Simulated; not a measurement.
EuZn2As2:

```xyz
5
Lattice="4.2070 0.0000 0.0000 -2.1035 3.6434 0.0000 0.0000 0.0000 7.0876" Properties=species:S:1:pos:R:3 pbc="T T T"
Eu    0.0000    0.0000    0.0000
As    0.0000    2.4289    1.8920
As    2.1035    1.2145    5.1956
Zn    0.0000    2.4289    4.4829
Zn    2.1035    1.2145    2.6047
```

The cell is a database's computed one.

```yaml
Program: an electronic-structure code
Task: relaxation of cell and atoms
Functional: RPBE
Dispersion: D4
Potentials_or_basis: built-in PAW
Cutoff: "420 eV (not typed: the program's choice for these potentials)"
k_mesh: 7 × 7 × 4
Occupations: fermi-dirac, width 0.05 eV
Spin: collinear spin, ferromagnetic start
Starting_moments: "[7.0, 0.0, 0.0, 0.0, 0.0] μB"
```

At the start: volume 21.73 Å³/atom.

Where does the relaxation end?

It ends after 4 steps and the volume is 21.14 Å³/atom (-2.7 %); space group P-3m1 (No. 164, to 0.05 Å); moment 6.96 μB per cell.

The path:
| step | energy change (eV) | largest force (eV/Å) | volume (Å³) |
| --- | --- | --- | --- |
| 1 | 0.0000 | 0.1405 | 108.64 |
| 2 | -0.0193 | 0.1324 | 105.12 |
| 3 | -0.0216 | 0.0027 | 105.72 |
| 4 | -0.0201 | 0.0029 | 105.72 |

Final structure:
```xyz
5
Lattice="4.1924 0.0000 0.0000 -2.0962 3.6307 0.0000 0.0000 0.0000 6.9455" Properties=species:S:1:pos:R:3 pbc="T T T"
Eu    0.0000    0.0000    0.0000
As    0.0000    2.4205    1.8231
As    2.0962    1.2102    5.1225
Zn    0.0000    2.4205    4.3983
Zn    2.0962    1.2102    2.5472
```

Caveat: the plane-wave basis is chosen anew once the cell has moved, so the energies of steps on either side of that aren't comparable; a cell with one magnetic atom can't hold antiferromagnetic order, which such compounds often take; without U or exact exchange the f levels are misplaced, which can close gaps and shift moments and volumes; pairwise dispersion overbinds metals, which lowers pressure and volume; the PAW data sets come from PBE, with cores solved anew for the run's functional, which leaves a small shift of forces and pressure.

Cost: the RPBE+D4 cell relaxation behind this (5 atoms in its input) took 49 s on 2 threads of Arm Neoverse V2, with a peak memory of 0.58 GiB. Launch command: `dft run input.yaml --threads 2 --pin off --max-ram 5632MiB --backend cpu --events-out ev --progress --plain --runs-dir out`. The host was shared, and the program was a development build.
